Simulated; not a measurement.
# Response of Ti2Cd to small distortions

```yaml
crystal:
  lattice:
    - [-1.43250, 1.43250, 6.71000]
    - [1.43250, -1.43250, 6.71000]
    - [1.43250, 1.43250, -6.71000]
  atoms:
    - { symbol: Ti, position: [0.32400, 0.32400, 0.00000] }
    - { symbol: Ti, position: [0.67600, 0.67600, 0.00000] }
    - { symbol: Cd, position: [0.00000, 0.00000, 0.00000] }
```

Atom numbers follow the list: Ti1, Ti2, Cd3.

The geometry is COD entry 1525205, unchecked; take it as a test cell.

The calculation used DFT, LDA, all-electron LAPW, scalar-relativistic.

Numerical set-up: a Γ-centred 16×16×16 k mesh, Fermi–Dirac smearing of 0.08 eV, basis error target 1 meV/atom, no spin polarisation.

The unchanged cell is at -8.11 GPa.

In a metal, stresses and small energies carry noise from the k mesh.

x, y and z are the Cartesian axes of the cell as listed; fractional coordinates follow a strain, and an engineering shear is twice the off-diagonal strain component.

Question: With this change (equal xy, yz and zx engineering shear strains of -2 %), what becomes of the energy and stress and forces?

Answer: Energy change +3 meV/atom; stress change (xx, yy, zz, yz, xz, xy) 0.05, 0.05, 0.11, 1.25, 1.25, 0.19 GPa, compression positive; change of the force on Ti1 (0.030, 0.030, 0.001) eV/Å.

With equal xy, yz and zx engineering shear strains of -1 %: energy change under 1 meV/atom; stress change (xx, yy, zz, yz, xz, xy) 0.01, 0.01, 0.03, 0.61, 0.61, 0.08 GPa, compression positive; change of the force on Ti1 (0.014, 0.014, 0.000) eV/Å.

Question: With this change (equal xy, yz and zx engineering shear strains of +1 %), what becomes of the energy and stress and forces?

Answer: Energy change under 1 meV/atom; stress change (xx, yy, zz, yz, xz, xy) 0.01, 0.01, 0.03, -0.58, -0.58, -0.05 GPa, compression positive; change of the force on Ti1 (-0.012, -0.012, 0.000) eV/Å.

Question: With this change (equal xy, yz and zx engineering shear strains of +2 %), what becomes of the energy and stress and forces?

Answer: Energy change +2 meV/atom; stress change (xx, yy, zz, yz, xz, xy) 0.05, 0.05, 0.11, -1.13, -1.13, -0.07 GPa, compression positive; change of the force on Ti2 (0.021, 0.021, -0.002) eV/Å.

Time and hardware: 5 timed runs behind this (inputs of 3 atoms) needed 3.1 to 7.7 min of wall time each (median 7.3 min), on one thread of Arm Neoverse V1. Launch command: `dft run input.yaml --threads 1 --pin off --max-ram 4096MiB --backend cpu --events-out ev --progress --plain --runs-dir out`. The hosts were shared, so the times are rough. The program was a development build.
